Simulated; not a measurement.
## Calculated ¹⁷O NMR of the central transition for V₂Pb₃O₈

Cell: a refined structure from the COD whose atoms were relaxed with PBE, the cell held.

Space group C2 (No. 5); a = 9.3480, b = 6.1910, c = 7.4600 Å, β = 116.63°.

| site | Wyckoff | site symmetry | x | y | z |
| --- | --- | --- | --- | --- | --- |
| V | 4c | 1 | 0.4078 | 0.0040 | 0.2063 |
| Pb3 | 2a | 2 | 0.0000 | 0.0098 | 0.0000 |
| Pb4 | 4c | 1 | 0.7824 | 0.9634 | 0.3879 |
| O6 | 4c | 1 | 0.5434 | 0.2124 | 0.2401 |
| O8 | 4c | 1 | 0.5258 | 0.7782 | 0.3005 |
| O10 | 4c | 1 | 0.2956 | 0.0598 | 0.3303 |
| O12 | 4c | 1 | 0.7244 | 0.9552 | 0.0378 |

One atom of each set is listed; the run and its k-mesh use a cell of 13 atoms with edges of 5.61, 5.61, 7.46 Å.

All values are calculated (DFT, PBE, plane waves and PAW (field gradients read without the response of the frozen cores, which leaves them typically 4 to 6 % off), scalar-relativistic, 420 eV cutoff, Γ-centred 5×5×4 k-points, Fermi–Dirac smearing 0.02 eV), not measured.

¹⁷O has I = 5/2 and Q = -25.58 mb (Pyykkö 2018); at 11.7 T its Larmor frequency is ν₀ = 67.6 MHz. Only the quadrupole interaction is simulated: positions count from each site's isotropic chemical shift, and J coupling is left out, as are shift anisotropy and dipolar coupling, which fast spinning averages.

**Question.** Give C_Q, η, the quadrupolar product P_Q = |C_Q|(1 + η²/3)^½, the second-order isotropic shift and the breadth of the pattern (fast magic-angle spinning) for each O site.

**Answer.** 

```csv
site,first shell,C_Q (MHz),η,P_Q (MHz),δ_QIS (ppm),breadth (kHz)
O6,1 V at 1.75 Å; also 3 Pb at 2.47–2.95 Å,1.28,0.43,1.32,-2.27,0.356
O8,1 V at 1.72 Å; also 3 Pb at 2.47–2.95 Å,1.40,0.93,1.59,-3.33,0.500
O10,1 V at 1.72 Å; also 3 Pb at 2.55–2.77 Å,1.18,0.62,1.25,-2.05,0.321
O12,1 V at 1.71 Å; also 2 Pb at 2.42–2.74 Å,-1.49,0.89,1.68,-3.70,0.559
```

δ_QIS = −(ν_Q²/30ν₀²)[I(I+1) − 3/4](1 + η²/3) × 10⁶ ppm with ν_Q = 3|C_Q|/[2I(2I−1)]; it falls as 1/B₀² in ppm, and the breadth as 1/B₀ in kHz.

The database positions were far from equilibrium, so the relaxed structure may not be the compound's real one.

Time and hardware: the run behind this (13 atoms in its input) took 10 min of wall time on one thread of AMD EPYC (Zen 3), with a peak memory of 0.73 GiB. The command was `dft run input.yaml --threads 1 --pin off --max-ram 3072MiB --backend cpu --events-out ev --progress --plain --runs-dir out`. The host was shared with other jobs. The program was a development build.
